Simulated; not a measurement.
## BW₂: do energies and stresses tell the same story?

These are results of DFT r2SCAN, scalar-relativistic, plane waves, PAW, not measurements.

Settings: cutoff 500 eV, Γ-centred mesh 10×10×10 on the computed 6-atom cell, Gaussian smearing of 0.10 eV; no spin polarisation.

Relaxed cell: I4/mcm, a = 5.560 Å, b = 5.560 Å, c = 4.761 Å, α = 90.00°, β = 90.00°, γ = 90.00°, 6 atoms in the primitive cell. Whether it is the stable form of this composition wasn't checked.

Energies at zero smearing and pressures from the stress tensor, at volumes with shape and atoms relaxed:
| V (Å³/atom) | E − E(first) (meV/atom) | P (GPa) |
| --- | --- | --- |
| 11.527 | 0.00 | 24.29 |
| 11.895 | -40.33 | 11.20 |
| 12.263 | -52.84 | -0.02 |
| 12.631 | -41.45 | -9.65 |
| 12.998 | -9.53 | -17.91 |

Check P = −dE/dV between neighbouring volumes, and get the bulk modulus from the pressures alone.

With 1 eV/Å³ = 160.2 GPa:
```
middle V (Å³/atom)  −ΔE/ΔV (GPa) mean P (GPa)
            11.711        17.565        17.747
            12.079         5.449         5.592
            12.447        -4.960        -4.835
            12.815       -13.901       -13.783
```

The two differ by 0.18 GPa at most. The mean of two end pressures misses the average over a step by about ΔV² P″/12, up to 0.17 GPa here; with that taken off 0.01 GPa remains. Around V = 12.263 Å³/atom, the two neighbours give B = −V ΔP/ΔV = 12.263 × 20.85 / 0.736 = 347.6 GPa, against B0 = 346.2 GPa from the Birch–Murnaghan fit of the energies.

Spin–orbit coupling is left out, which can shift energies with elements as heavy as these.

Wall times with 6 atoms in the input, where recorded: r2SCAN fixed-volume relaxation (4 runs), 2.3 to 2.7 min each; r2SCAN cell relaxation, 3.2 min; r2SCAN single point, 3.5 min. They ran on one thread of Arm Neoverse V1. Launch command: `dft run input.yaml --threads 1 --pin off --max-ram 2560MiB --backend cpu --events-out ev --progress --plain --runs-dir out`. Each time covers all that its run computed. The hosts were shared, and the program was a development build.
